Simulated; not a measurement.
Eu3Mn8As8 with hamiltonian.xc, scf.algorithm changed

All numbers are calculated (PBEsol, collinear spin, no spin-orbit coupling; PAW set soft_2, 420 eV, k-mesh 3×3×3), not measured. These are the settings of the reference run.

Cell:

```
cell
1.0
     0.0000    0.0000   -6.9607
     7.8101    0.0000    0.0000
    -3.9051   -6.7638    0.0000
Eu Mn As
3 8 8
Direct
  0.0000 0.0000 0.5000
  0.0000 0.5000 0.0000
  0.0000 0.0000 0.0000
  0.3829 0.8333 0.1667
  0.3892 0.3329 0.1659
  0.3892 0.8341 0.6671
  0.3892 0.3329 0.6671
  0.6108 0.1659 0.3329
  0.6108 0.6671 0.3329
  0.6171 0.1667 0.8333
  0.6108 0.6671 0.8341
  0.7248 0.8333 0.1667
  0.7297 0.3389 0.1778
  0.7297 0.8222 0.6611
  0.7297 0.3389 0.6611
  0.2703 0.1778 0.3389
  0.2703 0.6611 0.3389
  0.2752 0.1667 0.8333
  0.2703 0.6611 0.8222
```

The reference run of this cell is solved again as a single point with these keys changed:

| key | reference run | changed run |
| --- | --- | --- |
| hamiltonian.xc | pbesol | pbe |
| scf.algorithm | not typed | density_mixing |

Q: How far do the results move?

A: 

```
               quantity  reference run  changed run
   largest force (eV/Å)           0.00         0.26
   gap on the mesh (eV)           0.00         0.00
moment of the cell (μB)          38.11        38.52
```

The Hamiltonian isn't the same, so energies aren't compared. It took 27 iterations.

Caveats: the reference run: 4f shell without a U, which puts 4f levels too near the Fermi level; the reference run: open f or d shells may hold a state above the lowest; a single point, atoms not relaxed again.

Cost: 4 timed runs behind this (inputs of 5 to 20 atoms) took 9.3 to 29 s of wall time each, on 8 threads of AMD EPYC 9R45 (Zen 5). Among them: PBEsol single point (20 atoms), 9.3 s; PBEsol cell relaxation (5 atoms), 21 s; PBEsol relaxation (19 atoms), 29 s. Launch command: `dft run input.yaml --threads 8 --pin off --max-ram 14336MiB --backend cpu --events-out ev --progress --plain --runs-dir out`. This isn't a like-for-like benchmark. The hosts were shared, so the times are rough. The program was a development build.
